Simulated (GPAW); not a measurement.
Runs of GPAW 26.7.0 on Cs2AgBiBr6. Symmetry: Fm-3m, No. 225, cubic system. Conventional cell: a = 11.232 Å, b = 11.232 Å, c = 11.232 Å, α = 90.00°, β = 90.00°, γ = 90.00°. Bi (site symmetry m-3m) has 6 Br at 2.81 Å as nearest neighbours. Cs (site symmetry -43m) has 12 Br at 3.97 Å as nearest neighbours. Around Ag (site symmetry m-3m) lie 6 Br at 2.80 Å. Br (site symmetry 4mm) is surrounded by 1 Ag at 2.80 Å and 1 Bi at 2.81 Å. 

| task | level | potentials or basis | U | cell | k mesh | cutoff (eV) | smearing | maxiter | optimizer | fmax | max steps | convergence | gap on the mesh (eV) | pressure (GPa) | relaxed volume (Å³/atom) | largest force (eV/Å) |
| --- | --- | --- | --- | --- | --- | --- | --- | --- | --- | --- | --- | --- | --- | --- | --- | --- |
| relaxation of cell and atoms | PBEsol | PAW data sets generated in the run's folder for this functional, pw | - | relaxed | 3 × 3 × 3 | 600 | fermi-dirac 0.05 eV | 150 | BFGS | 0.02 eV/Å | 60 | density=1e-05 forces=0.0001 | (b) | 0.0 | 35.08 | 0.01 |
| optical spectrum | PBE+U | GPAW PAW data sets (gpaw-data 1.2.1), pw | Ag d U = 4.0 eV | as given | 3 × 3 × 3 | 500 | fermi-dirac 0.001 eV | 150 | - | - | - | - | (a) | - | - | - |
| dielectric tensor | PBE+U | GPAW PAW data sets (gpaw-data 1.2.1), pw | Ag d U = 2.0 eV | as given | 4 × 4 × 4 | 400 | fermi-dirac 0.001 eV | 150 | - | - | - | - | (c) | - | - | - |
| single point | PBE | GPAW PAW data sets (gpaw-data 1.2.1), pw | - | as given | 3 × 3 × 3 | 500 | fermi-dirac 0.05 eV | 120 | - | - | - | default | 1.88 | 1.9 | - | 0.28 |
| single point | TB-mBJ | GPAW PAW data sets for LDA (gpaw-data 1.2.1), pw | - | as given | 3 × 3 × 3 | 600 | fermi-dirac 0.05 eV | 150 | - | - | - | - | 2.73 | - | - | - |
| optical spectrum | PBE+U | GPAW PAW data sets (gpaw-data 1.2.1), pw | Ag d U = 2.0 eV | as given | 3 × 3 × 3 | 500 | fermi-dirac 0.001 eV | 150 | - | - | - | - | 2.04 | - | - | - |
| relaxation of cell and atoms | revPBE | the program's PAW data sets (release 1.2.1) made for this functional, pw | - | relaxed | 3 × 3 × 3 | 600 | fermi-dirac 0.05 eV | 150 | BFGS | 0.02 eV/Å | 60 | density=1e-05 forces=0.0001 | 2.00 | 0.0 | 40.45 | - |
| dielectric tensor | PBE+U | GPAW PAW data sets (gpaw-data 1.2.1), pw | Ag d U = 4.0 eV | as given | 4 × 4 × 4 | 400 | fermi-dirac 0.001 eV | 150 | - | - | - | - | 1.58 | - | - | - |

Alike in all rows: no spin polarisation.

**Question.** Fill in the values left out.

**Answer.** (a) 2.17; (b) 1.73; (c) 1.42.

Caveats: spin-orbit coupling is left out, which as a rule narrows the gap of such compounds by several tenths of an eV; an odd mesh through Γ misses points on the zone boundary, where band edges often lie; the long-wavelength limit can be off by several per cent where d states take part (some runs); response on these states lacks terms of the Hamiltonian (some runs); the real-space grid changes only in steps as the cell moves (some runs); the cutoff is short for stress and forces, so pressures can be off by a GPa or more (some runs); a model potential gives levels but no total energy (some runs).

A k mesh can miss the band edges, and the runs leave out spin-orbit coupling on Ag, Bi, Br, Cs.

Not every run made on this cell is shown here.

Timing: 8 timed runs behind this (inputs of 10 atoms) took 32 s to 17 min of wall time each (median 6.5 min), on one thread of various AMD EPYC, Arm Neoverse and Intel Xeon processors. For example: PBE single point, 32 s; TB-mBJ single point, 6.1 min; PBEsol cell relaxation, 12 min; revPBE cell relaxation, 17 min. Each time covers all that its run computed. The hosts were shared, so the times are rough.
